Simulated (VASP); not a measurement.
# SrZrO3 (Pm-3m) in VASP: Born charges and dielectric tensor with LDA

Aim: the Born charges and dielectric tensor of SrZrO3 with LDA.

All numbers are computed with VASP 6.6.1; they aren't measurements. Logs are shortened: lines on timing, memory, paths and dates and some standing lists are left out, and cuts for length are marked.

## 1. The crystal as given

The structure is cubic, space group Pm-3m (No. 221). The conventional cell has a = 4.198 Å, b = 4.198 Å, c = 4.198 Å, α = 90.00°, β = 90.00°, γ = 90.00°. Sr (site symmetry m-3m) is surrounded by 12 O at 2.97 Å. Zr (site symmetry m-3m) has 6 O at 2.10 Å as nearest neighbours. O (site symmetry 4/mmm) has 2 Zr at 2.10 Å as nearest neighbours.

Measurements of this composition are mostly on another form, of space group No. 62.

## 2. Born charges and dielectric tensor, LDA

File INCAR:

```
PREC = Accurate
ENCUT = 600
EDIFF = 1E-8
ISMEAR = 0
SIGMA = 0.02
LREAL = F
LASPH = T
NELM = 80
ALGO = Normal
ISIF = 2
LWAVE = F
LCHARG = F
LEPSILON = T
IBRION = 8
NSW = 1
```

File KPOINTS:

```
Automatic mesh
0
Gamma
  6 6 6
```

File POSCAR:

```
SrZrO3
1.0
    4.1975940000      0.0000000000      0.0000000000
    0.0000000000      4.1975940000      0.0000000000
    0.0000000000      0.0000000000      4.1975940000
Sr Zr O
1 1 3
Direct
    0.5000000000      0.5000000000      0.5000000000
    0.0000000000      0.0000000000      0.0000000000
    0.0000000000      0.5000000000      0.0000000000
    0.0000000000      0.0000000000      0.5000000000
    0.5000000000      0.0000000000      0.0000000000
```

Potentials or basis: VASP PAW LDA potentials, release 64 (Sr_sv, Zr_sv, O).

Started as:

```bash
> cat potpaw_LDA.64/Sr_sv/POTCAR potpaw_LDA.64/Zr_sv/POTCAR potpaw_LDA.64/O/POTCAR > POTCAR
> mpirun -np 1 vasp_std > vasp.out
```

OUTCAR:

```text
PREC = Accurate
   ENCUT = 600
   EDIFF = 1E-8
   ISMEAR = 0
   LREAL = F
   LASPH = T
   NELM = 80
   ISIF = 2
   LEPSILON = T
   IBRION = 8
   NSW = 1

 ion  position               nearest neighbor table
   1  0.500  0.500  0.500-   3 2.97   4 2.97   5 2.97   3 2.97   5 2.97   4 2.97   5 2.97   5 2.97
                             3 2.97   4 2.97   3 2.97   4 2.97   2 3.64   2 3.64   2 3.64   2 3.64
   2  0.000  0.000  0.000-   3 2.10   4 2.10   5 2.10   4 2.10   3 2.10   5 2.10   1 3.64   1 3.64
                             1 3.64   1 3.64   1 3.64   1 3.64   1 3.64   1 3.64
   3  0.000  0.500  0.000-   2 2.10   2 2.10   1 2.97   1 2.97   1 2.97   1 2.97
   4  0.000  0.000  0.500-   2 2.10   2 2.10   1 2.97   1 2.97   1 2.97   1 2.97
   5  0.500  0.000  0.000-   2 2.10   2 2.10   1 2.97   1 2.97   1 2.97   1 2.97

  LATTYP: Found a simple cubic cell.
 ALAT       =     4.1975940000

  Lattice vectors:

 A1 = (   4.1975940000,   0.0000000000,   0.0000000000)
 A2 = (   0.0000000000,   4.1975940000,   0.0000000000)
 A3 = (   0.0000000000,   0.0000000000,   4.1975940000)

Analysis of symmetry for initial positions (statically):
=====================================================================
 Subroutine PRICEL returns:
 Original cell was already a primitive cell.

 Routine SETGRP: Setting up the symmetry group for a
 simple cubic supercell.

 Subroutine GETGRP returns: Found 48 space group operations
 (whereof 48 operations were pure point group operations)
 out of a pool of 48 trial point group operations.

The static configuration has the point symmetry O_h .

[... 844 lines left out ...]
  x     0.00000     0.00000     0.00000     0.00000     0.00000     0.00000
  y     0.00000     0.00000     0.00000     0.00000     0.00000     0.00000
  z     0.00000     0.00000     0.00000     0.00000     0.00000     0.00000

 SECOND DERIVATIVES (NOT SYMMETRIZED)
 ------------------------------------
               1X          1Y          1Z          2X          2Y          2Z          3X          3Y          3Z          4X          4Y          4Z          5X          5Y          5Z
  1X    -0.480418   -0.000000   -0.000000    2.629867   -0.000000    0.000000   -1.615635    0.000000    0.000000   -1.615635   -0.000000   -0.000000    1.081822    0.000000    0.000000
  1Y    -0.000000   -0.480418   -0.000000   -0.000000    2.629867    0.000000    0.000000    1.081822    0.000000   -0.000000   -1.615635   -0.000000    0.000000   -1.615635    0.000000
  1Z     0.000000    0.000000   -0.480418    0.000000   -0.000000    2.629867    0.000000    0.000000   -1.615635    0.000000   -0.000000    1.081822    0.000000    0.000000   -1.615635
  2X     2.625770   -0.000000    0.000000   -8.031280    0.000000    0.000000    0.505311   -0.000000   -0.000000    0.505311    0.000000    0.000000    4.394887   -0.000000    0.000000
  2Y    -0.000000    2.625770    0.000000    0.000000   -8.031280    0.000000   -0.000000    4.394887    0.000000    0.000000    0.505311   -0.000000   -0.000000    0.505311   -0.000000
  2Z     0.000000    0.000000    2.625770    0.000000    0.000000   -8.031280   -0.000000   -0.000000    0.505311    0.000000    0.000000    4.394887   -0.000000   -0.000000    0.505311
  3X    -1.609766    0.000000    0.000000    0.495413    0.000000    0.000000   -1.612085    0.000000    0.000000   -0.763836    0.000000    0.000000    3.490274    0.000000    0.000000
  3Y     0.000000    1.092125    0.000000    0.000000    4.379278    0.000000    0.000000  -12.461135   -0.000000   -0.000000    3.494866   -0.000000    0.000000    3.494866    0.000000
  3Z     0.000000    0.000000   -1.609766    0.000000    0.000000    0.495413    0.000000    0.000000   -1.612085    0.000000    0.000000    3.490274    0.000000    0.000000   -0.763836
  4X    -1.609766    0.000000    0.000000    0.495413    0.000000    0.000000   -0.763836    0.000000    0.000000   -1.612085    0.000000    0.000000    3.490274    0.000000    0.000000
  4Y     0.000000   -1.609766    0.000000    0.000000    0.495413    0.000000    0.000000    3.490274    0.000000    0.000000   -1.612085    0.000000    0.000000   -0.763836    0.000000
  4Z     0.000000    0.000000    1.092125   -0.000000   -0.000000    4.379278    0.000000   -0.000000    3.494866   -0.000000   -0.000000  -12.461135   -0.000000    0.000000    3.494866
  5X     1.092125    0.000000    0.000000    4.379278    0.000000    0.000000    3.494866    0.000000    0.000000    3.494866   -0.000000   -0.000000  -12.461135    0.000000   -0.000000
  5Y     0.000000   -1.609766    0.000000    0.000000    0.495413    0.000000    0.000000    3.490274    0.000000    0.000000   -0.763836    0.000000    0.000000   -1.612085    0.000000
  5Z     0.000000    0.000000   -1.609766    0.000000    0.000000    0.495413    0.000000    0.000000   -0.763836    0.000000    0.000000    3.490274    0.000000    0.000000   -1.612085

 Eigenvectors and eigenvalues of the dynamical matrix
 ----------------------------------------------------

   1 f  =   14.987391 THz    94.168556 2PiTHz  499.925560 cm-1    61.982842 meV
             X         Y         Z           dx          dy          dz
      2.098797  2.098797  2.098797    -0.000000   -0.000000   -0.050134
      0.000000  0.000000  0.000000    -0.000000   -0.000000   -0.117152
      0.000000  2.098797  0.000000    -0.000000    0.000000   -0.261514
      0.000000  0.000000  2.098797    -0.000000   -0.000000    0.920317
      2.098797  0.000000  0.000000     0.000000   -0.000000   -0.261514
[... 105 lines left out ...]
  15 f/i=    2.955337 THz    18.568927 2PiTHz   98.579416 cm-1    12.222284 meV
             X         Y         Z           dx          dy          dz
      2.098797  2.098797  2.098797     0.046365    0.672361    0.110619
      0.000000  0.000000  0.000000    -0.011574   -0.167839   -0.027614
      0.000000  2.098797  0.000000    -0.031887   -0.247532   -0.076078
      0.000000  0.000000  2.098797    -0.031887   -0.462411   -0.040725
      2.098797  0.000000  0.000000    -0.017069   -0.462411   -0.076078

--------------------------------------------------------------------------------------------------------

 MACROSCOPIC STATIC DIELECTRIC TENSOR IONIC CONTRIBUTION
 ------------------------------------------------------
           9.290027     0.000000    -0.000000
           0.000000     9.290027     0.000000
          -0.000000     0.000000     9.290027
 ------------------------------------------------------

 ELASTIC MODULI CONTR FROM IONIC RELAXATION (kBar)
 Direction    XX          YY          ZZ          XY          YZ          ZX
 --------------------------------------------------------------------------------
 XX           0.0000      0.0000      0.0000      0.0000      0.0000      0.0000
 YY           0.0000      0.0000      0.0000      0.0000      0.0000      0.0000
 ZZ           0.0000      0.0000      0.0000      0.0000      0.0000      0.0000
 XY           0.0000      0.0000      0.0000      0.0000      0.0000      0.0000
 YZ           0.0000      0.0000      0.0000      0.0000      0.0000      0.0000
 ZX           0.0000      0.0000      0.0000      0.0000      0.0000      0.0000
 --------------------------------------------------------------------------------

 PIEZOELECTRIC TENSOR IONIC CONTR  for field in x, y, z        (C/m^2)
          XX          YY          ZZ          XY          YZ          ZX
  --------------------------------------------------------------------------------
  x     0.00000     0.00000     0.00000     0.00000     0.00000     0.00000
  y     0.00000     0.00000     0.00000     0.00000     0.00000     0.00000
  z     0.00000     0.00000     0.00000     0.00000     0.00000     0.00000
```

stdout:

```text
POSCAR found type information on POSCAR SrZrO
 POSCAR found :  3 types and       5 ions
 scaLAPACK will be used
 LDA part: xc-table for (Slater(with rela. corr.)+CA(PZ))
 , standard interpolation
 POSCAR, INCAR and KPOINTS ok, starting setup
 FFT: planning ... GRIDC
 FFT: planning ... GRID_SOFT
 FFT: planning ... GRID
 WAVECAR not read
[... 33 lines left out ...]
 force on displaced ion       2 direction 1 :  -8.031   0.000  -0.000
 Born effective charge ion    2 direction 1 :   6.006   0.000   0.000
 Linear response progress:
 first order change of Fermi-energy  -0.10776E-03
 force on displaced ion       3 direction 1 :  -1.612   0.000   0.000
 Born effective charge ion    3 direction 1 :  -1.858   0.000   0.000
 Linear response progress:
 first order change of Fermi-energy  -0.30769E-02
 force on displaced ion       3 direction 2 :   0.000 -12.461  -0.000
 Born effective charge ion    3 direction 2 :   0.000  -4.867   0.000
 Born effective charges drift removed
 Linear response finished
```

Wall time 30 min (1 thread of Intel Xeon Platinum 8488C (Sapphire Rapids), shared host); peak memory 0.59 GiB.

What came out:

| Property | Result |
| --- | --- |
| Band gap on the k mesh | 3.14 eV, indirect (least direct gap 3.48 eV) |
| Electronic dielectric tensor (diagonal) | 4.67 |
| Born charges (mean of the diagonal) | Sr +2.57; Zr +6.01; O -2.86 e |
| Highest phonon frequency at Γ, LO-TO splitting left out | 500 cm⁻¹ |
| Most unstable mode | 99i cm⁻¹ |

Phonon frequencies in cm⁻¹ (negative: imaginary):
```
              q point                                            frequencies
(0.000, 0.000, 0.000)  -99 -99 -99 0 0 0 120 120 120 193 193 193 500 500 500
```

Electronic dielectric tensor:
```
4.67 0.00 0.00
0.00 4.67 0.00
0.00 0.00 4.67
```

Born effective charge tensors (e):
atom 1, Sr
```
2.57 0.00 0.00
0.00 2.57 0.00
0.00 0.00 2.57
```
atom 2, Zr
```
6.01 0.00 0.00
0.00 6.01 0.00
0.00 0.00 6.01
```
atom 3, O
```
-1.86  0.00  0.00
 0.00 -4.86  0.00
 0.00  0.00 -1.86
```
atom 4, O
```
-1.86  0.00  0.00
 0.00 -1.86  0.00
 0.00  0.00 -4.86
```
atom 5, O
```
-4.86  0.00  0.00
 0.00 -1.86  0.00
 0.00  0.00 -1.86
```

Caveat: some modes are imaginary. Expect the measured gap to be larger: semilocal functionals such as LDA lack the derivative discontinuity.
